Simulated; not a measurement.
Calculated with an electronic-structure code: LuH2ClO2, relaxation

The command:

```bash
dft run input.yaml --threads 2 --pin off --max-ram 2560MiB --backend cpu --events-out ev --progress --plain --runs-dir out
```

input.yaml:

```yaml
crystal:
  lattice:
    - [6.190336, 0.0, 0.0]
    - [0.0, 3.516956, 0.0]
    - [-1.688105, 0.0, 6.337239]
  atoms:
    - { symbol: Lu, position: [0.27931, 0.25, 0.10637] }
    - { symbol: Lu, position: [0.72069, 0.75, 0.89363] }
    - { symbol: Cl, position: [0.2271, 0.75, 0.4222] }
    - { symbol: Cl, position: [0.7729, 0.25, 0.5778] }
    - { symbol: O, position: [0.1052, 0.75, 0.906] }
    - { symbol: O, position: [0.8948, 0.25, 0.094] }
    - { symbol: H, position: [0.131, 0.75, 0.7645] }
    - { symbol: H, position: [0.869, 0.25, 0.2355] }
    - { symbol: O, position: [0.5412, 0.75, 0.1582] }
    - { symbol: O, position: [0.4588, 0.25, 0.8418] }
    - { symbol: H, position: [0.6442, 0.75, 0.2996] }
    - { symbol: H, position: [0.3558, 0.25, 0.7004] }
  symmetry: { tolerance: 0.0003 }
kpoints:
  mp_grid: { grid: [3, 5, 3], shift: [0, 0, 0] }
magnetization:
  spin_polarized: false
scf:
  occupations: { method: fermi_dirac }
  lower_state_search: "off"
hamiltonian:
  pseudopotentials: { kind: paw }
  xc: pbe
basis:
  ecutwfc: 420
  fft_grid_basis: typed
relax:
  max_steps: 80
  cell: { p_target: 0.0 }
output:
  forces: true
  stress: true
  eigenvalues: true
  bader: false
  populations: true
  elf: true
  write_potential: true
  volumetric_format: npy
  dos:
    e_range: [-12, 8]
    de: 0.05
    projected: { site_lists: { Cl: [Cl], H: [H], Lu: [Lu], O: [O] } }
  write_density: true
checkpoint:
  read: saved_state
```

Origin of the cell: a database entry, scaled a little.

The smearing width isn't typed, so it takes its default of 0.1 eV.

The saved state is a converged single point of the same cell.

Steps («new basis» is an SCF on plane waves selected anew at the same cell):

```tsv
step	ΔF (meV/atom)	max force component (eV/Å)	P (GPa)	volume (Å³)	SCF iterations	step was
1	0.0	0.309	1.85	137.97	7	accepted
2	-1.0	0.627	-1.58	144.08	9	accepted
3	-4.2	0.194	0.11	142.21	8	accepted
4	-4.3	0.025	-0.02	142.51	6	accepted
5	-4.3	0.037	-0.04	142.67	7	accepted
6	-4.4	0.013	0.02	142.58	7	accepted
7	-4.3	0.020	-0.01	142.69	8	rejected
8	-4.3	0.005	0.00	142.66	10	accepted
9	-5.8	0.006	0.17	142.66	7	new basis
10	-5.7	0.013	-0.06	143.27	7	accepted
11	-5.7	0.009	0.01	143.26	7	accepted
12	-5.8	0.010	0.02	143.26	6	new basis
```

The starting structure.

Space group P2_1/m (No. 11); the run's cell has a = 6.190 Å, b = 3.517 Å, c = 6.558 Å, α = 90.00°, β = 104.92°, γ = 90.00°. Shortest distances: H–O 0.98 Å, Lu–O 2.29 Å, H–H 2.35 Å, Cl–H 2.47 Å, O–O 2.67 Å, Cl–Lu 2.80 Å.

After:

Space group P2_1/m (No. 11); the run's cell has a = 6.304 Å, b = 3.525 Å, c = 6.634 Å, α = 90.00°, β = 103.62°, γ = 90.00°. Shortest distances: H–O 0.98 Å, Lu–O 2.30 Å, H–H 2.50 Å, Cl–H 2.53 Å, O–O 2.68 Å, Cl–Lu 2.81 Å.

```xyz
12
Lattice="6.3039 0.0000 0.0767 0.0000 3.5246 0.0000 -1.6406 0.0000 6.4277" Properties=species:S:1:pos:R:3 pbc="T T T"
Lu    1.5680    0.8811    0.6765
Lu    3.0953    2.6434    5.8278
Cl    0.7343    2.6434    2.6938
Cl    3.9290    0.8811    3.8105
O    -0.8204    2.6434    5.8370
O     5.4837    0.8811    0.6673
H    -0.4598    2.6434    4.9290
H     5.1232    0.8811    1.5753
O     3.1309    2.6434    1.0531
O     1.5324    0.8811    5.4512
H     3.3950    2.6434    1.9938
H     1.2683    0.8811    4.5105
```

* Free energy lowered by: 5.8 meV/atom
* Volume change: 3.83 %
* Final pressure: 0.02 GPa
* Relaxation steps listed: 12

Caveats: no spin-orbit coupling, though heavy elements are present; the relaxation held the start's symmetry, so the end may be a saddle point.

Time: 42 s of wall time on 2 CPU thread(s) of a shared host, from a saved density.
